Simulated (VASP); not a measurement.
The system is TaF3.

```
CELL_PARAMETERS angstrom
3.90120 0.00000 0.00000
0.00000 3.90120 0.00000
0.00000 0.00000 3.90120
ATOMIC_POSITIONS crystal
Ta 0.00000 0.00000 0.00000
F 0.00000 0.00000 0.50000
F 0.00000 0.50000 0.00000
F 0.50000 0.00000 0.00000
```

```yaml
Program: VASP 6.6.1
Task: relaxation of cell and atoms
Functional: rev-vdW-DF2
Potentials_or_basis: VASP PAW PBE potentials, release 64 (Ta_pv, F)
Cutoff: 600 eV
k_mesh: 5 × 5 × 5
Occupations: fermi-dirac, width 0.05 eV
Spin: no spin polarisation
```

At the start: pressure 23.8 GPa; volume 14.84 Å³/atom.

Q: Where does the relaxation end?

A: Over 4 steps the energy falls by 159.3 meV/atom and the volume is 17.31 Å³/atom (+16.6 %); space group Pm-3m (No. 221, to 0.05 Å).

The path:
| step | energy change (eV) | largest force (eV/Å) | pressure (GPa) | volume (Å³) |
| --- | --- | --- | --- | --- |
| 1 | 0.0000 | 0.0000 | 23.76 | 59.37 |
| 2 | -0.1628 | 0.0000 | -12.03 | 80.36 |
| 3 | -0.6368 | 0.0000 | -0.32 | 69.45 |
| 4 | -0.6370 | 0.0000 | 0.02 | 69.23 |

Final structure:
```cif
data_structure
_symmetry_space_group_name_H-M 'P 1'
_symmetry_Int_Tables_number 1
_cell_length_a 4.1062
_cell_length_b 4.1062
_cell_length_c 4.1062
_cell_angle_alpha 90.000
_cell_angle_beta 90.000
_cell_angle_gamma 90.000
_cell_volume 69.23
loop_
_atom_site_label
_atom_site_type_symbol
_atom_site_fract_x
_atom_site_fract_y
_atom_site_fract_z
_atom_site_occupancy
Ta1 Ta 0.00000 0.00000 0.00000 1
F1 F 0.00000 0.00000 0.50000 1
F2 F 0.00000 0.50000 0.00000 1
F3 F 0.50000 0.00000 0.00000 1
```

Caveat: the volume moved by over 15 % at a fixed basis, so the end points are rough; the PAW data sets were made with another functional, which shifts forces and pressure a little.

Cost: the rev-vdW-DF2 cell relaxation behind this (4 atoms in its input) took 1.7 min (wall time) on one MPI rank of AMD EPYC 9R45 (Zen 5). Launch command: `mpirun -np 1 vasp_std > vasp.out`. The host was shared with other jobs.
